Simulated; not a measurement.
**Si: F interstitial**

Level of theory: DFT PBE, scalar-relativistic, plane waves, PAW. Run with 420 eV cutoff, 5×4×4 k-mesh, Gaussian smearing of 0.02 eV, collinear spin in charge 0 alone.

Host crystal, relaxed:

```yaml
crystal:
  lattice:
    - [3.85128, 0.00000, 0.00000]
    - [-1.92564, 3.33531, 0.00000]
    - [0.00000, 0.00000, 6.36502]
  atoms:
    - { symbol: Si, position: [0.33333, 0.66667, 0.06293] }
    - { symbol: Si, position: [0.66667, 0.33333, 0.56293] }
    - { symbol: Si, position: [0.33333, 0.66667, 0.43707] }
    - { symbol: Si, position: [0.66667, 0.33333, 0.93707] }
```

Supercell of 16 atoms, rows in host cell vectors: 0 0 1; 0 2 0; -2 -2 0. Atoms relax at the host's cell, keeping the symmetry that the supercell leaves at the site. The cell is small, so energies carry finite-size errors of tenths of an eV. The host's Kohn–Sham gap is 0.45 eV.

Starting moments were lost in some runs.

Defect: F interstitial at (0.000, 0.000, 0.250) of the host cell, charge +1.

**Question.** Give the relaxed supercell.

**Answer.**
```
CELL_PARAMETERS angstrom
0.00000 0.00000 6.36502
-3.85128 6.67061 0.00000
-3.85128 -6.67061 0.00000
ATOMIC_POSITIONS crystal
Si 0.06510 0.16602 0.33203
Si 0.06472 0.66667 0.33333
Si 0.06510 0.16602 0.83398
Si 0.06510 0.66797 0.83398
Si 0.56549 0.83188 0.16812
Si 0.56549 0.33623 0.16812
Si 0.56549 0.83188 0.66377
Si 0.56732 0.33333 0.66667
Si 0.43490 0.16602 0.33203
Si 0.43528 0.66667 0.33333
Si 0.43490 0.16602 0.83398
Si 0.43490 0.66797 0.83398
Si 0.93451 0.83188 0.16812
Si 0.93451 0.33623 0.16812
Si 0.93451 0.83188 0.66377
Si 0.93268 0.33333 0.66667
F 0.25000 0.00000 0.00000
```
Around the defect: 6 Si at 2.51 Å. The run ended with a moment of 0.00 μB (no spin polarisation).

This form isn't the element's structure at ambient conditions.

Wall time of the runs, where recorded: PBE single point (16 atoms), 5.3 s on 4 threads of Arm Neoverse V1; PBE relaxation (3 runs, 17 atoms), 9.2 to 27 s each on 4 threads of Intel Xeon Platinum 8581C (Emerald Rapids). Launch command of the longest: `dft run input.yaml --threads 4 --pin off --max-ram 10240MiB --backend cpu --events-out ev --progress --plain --runs-dir out`. This isn't a like-for-like benchmark. The machines were shared, so the times are rough. The program was a development build.
